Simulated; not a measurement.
## InRh: computed properties

Method: DFT PBEsol, scalar-relativistic, plane waves, PAW.

Settings: cutoff 420 eV, Γ-centred mesh 14×14×14 on the computed 2-atom cell, Gaussian smearing of 0.10 eV; no spin polarisation.

The structure is relaxed at this level of theory with its symmetry kept. Whether it is the stable form of this composition wasn't checked.

```xyz
2
Lattice="3.1892 0.0000 0.0000 0.0000 3.1892 0.0000 0.0000 0.0000 3.1892" Properties=species:S:1:pos:R:3 pbc="T T T"
In    1.5946    1.5946    1.5946
Rh    0.0000    0.0000    0.0000
```

Question: Formation energy from the elements' standard states (uncorrected)?

Answer: -0.432 eV/atom.

Question: Density of states at the Fermi level?

Answer: 1.13 states/eV per cell.

Question: Löwdin character within 0.5 eV of the Fermi level?

Answer: Rh 4d 65 %, In 5p 25 %.

Question: Bulk modulus?

Answer: 175 GPa.

Question: Its pressure derivative?

Answer: 5.1.

Question: Bader charges (e)?

Answer: In (1 in the cell) 0.64, Rh (1 in the cell) -0.64.

Timing: 11 of the runs behind this needed 2 to 41 s of wall time each (median 4.1 s), on 1 to 4 threads of Arm Neoverse V1 (where recorded). Some hosts were shared, so the times are rough. The program was a development build.
